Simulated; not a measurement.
LuSe under compression and expansion

```yaml
crystal:
  lattice:
    - [0.00000, 2.79727, 2.79727]
    - [2.79727, 0.00000, 2.79727]
    - [2.79727, 2.79727, 0.00000]
  atoms:
    - { symbol: Lu, position: [0.00000, 0.00000, 0.00000] }
    - { symbol: Se, position: [0.50000, 0.50000, 0.50000] }
```

The cell is the one relaxed in the Materials Project (mp-414), not relaxed further here; entries there can be hypothetical.

Spin–orbit coupling is left out, though it moves levels of the heavy atoms by tenths of an eV or more.

Methods: DFT, PBE, all-electron LAPW, scalar-relativistic; DFT, PBE, PAW with the program's default frozen-core files, scalar-relativistic.

For LAPW: a Γ-centred 10×10×10 k mesh, Fermi–Dirac smearing of 0.05 eV, basis error target 0.5 meV/atom, no spin polarisation. PAW takes a cutoff of 420 eV at this cell. The runs share mesh, smearing and spin set-up. Plane-wave (PAW) pressures include the program's estimate of the Pulay term.

The cell above is scaled evenly, with fractional coordinates and shape held.

Question: Estimate the equilibrium volume and bulk modulus that LAPW (all electrons) gives for this fixed shape.

Answer: V0 = 22.42 Å³/atom, B0 = 82 GPa, B0′ = 4.7, from a third-order Birch–Murnaghan fit to these pressures:
```tsv
V/V(cell)	V (Å³/atom)	P, LAPW (GPa)	P, PAW (GPa)
0.9600	21.012	6.18	6.17
0.9800	21.450	4.02	4.01
1.0000	21.888	2.07	2.07
1.0200	22.326	0.35	0.34
1.0400	22.763	-1.20	-1.21
```

PAW's V0 lies -0.01 % from the all-electron value and its B0 0.0 %. Symmetry fixes shape and coordinates here, so this is the relaxed modulus.

Cost: 10 timed runs behind this (inputs of 2 atoms) took 4.1 to 19 s of wall time each (median 13 s), on one thread (processor not recorded). The program was a development build.
